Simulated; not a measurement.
## AgPd: equation of state with PBEsol

The system is AgPd.

```
CELL_PARAMETERS angstrom
1.41194 0.81519 4.63436
-1.41194 0.81519 4.63436
0.00000 -1.63037 4.63436
ATOMIC_POSITIONS crystal
Ag 0.00000 0.00000 0.00000
Pd 0.50000 0.50000 0.50000
```

The cell comes from a database or a generator and needn't be the stable form of this composition.

| Property | Result |
| --- | --- |
| Program | unnamed code |
| Task | equation of state |
| Functional | PBEsol |
| Potentials or basis | all-electron LAPW, scalar-relativistic |
| Basis error allowed | 0.001 eV/atom |
| k mesh | 11 × 11 × 11 |
| Occupations | fermi-dirac, width 0.05 eV |
| Spin | no spin polarisation |

- Equilibrium volume: 15.46 Å³/atom
- Bulk modulus at fixed shape and positions: 159 GPa
- Pressure derivative of the bulk modulus: 5.6

Energy against volume, from the lowest point:
```
volume (Å³/atom)  energy (meV/atom)
          15.042               5.74
          15.362               0.00
          15.682               1.15
          16.002               8.32
          16.322              20.74
          16.642              37.74
          16.963              58.71
```

All runs of the series together: 6.6 min on 1 thread of Intel(R) Xeon(R) Processor @ 2.70GHz, with other jobs on the host.

Caveat: the cell was scaled at fixed shape and fractional positions, which overstates the stiffness of a crystal with free parameters, most of all of layers and chains.
